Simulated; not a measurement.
# CrAgO2 (R-3m): equation of state

How stiff is CrAgO2 in PBEsol, and what volume does it want? The cell is scaled to several volumes.

All numbers are computed with an electronic-structure code; they aren't measurements. Logs are shortened: lines on timing, memory, paths and dates and some standing lists are left out, and cuts for length are marked.

### Step 1. Starting point

The structure is trigonal, space group R-3m (No. 166). The conventional cell has a = 2.985 Å, b = 2.985 Å, c = 18.510 Å, α = 90.00°, β = 90.00°, γ = 120.00°. Ag (site symmetry -3m) is surrounded by 2 O at 2.07 Å. Cr (site symmetry -3m) is surrounded by 6 O at 2.00 Å. O (site symmetry 3m) is surrounded by 3 Cr at 2.00 Å and 1 Ag at 2.07 Å.

### Step 2. Equation of state, PBEsol, collinear spin, ferromagnetic start

Potentials or basis: all-electron LAPW, scalar-relativistic.

This step only gathers the single runs of the series.

What came out:

```
Equilibrium volume                        : 11.67 Å³/atom
Bulk modulus at fixed shape and positions : 181 GPa
Pressure derivative of the bulk modulus   : 4.7
```

Energy against volume, from the lowest point:
| volume (Å³/atom) | energy (meV/atom) |
| --- | --- |
| 11.189 | 12.01 |
| 11.427 | 2.92 |
| 11.665 | 0.00 |
| 11.903 | 2.57 |
| 12.141 | 10.03 |
| 12.379 | 21.83 |
| 12.617 | 37.50 |

Caveat: the cell was scaled at fixed shape and fractional positions, which overstates the stiffness of a crystal with free parameters, most of all of layers and chains.

Timing: the PBEsol equation of state behind this (4 atoms in its input) took 7.1 min (wall time) on 4 threads of Arm Neoverse V2. The host was shared with other jobs. The program was a development build.
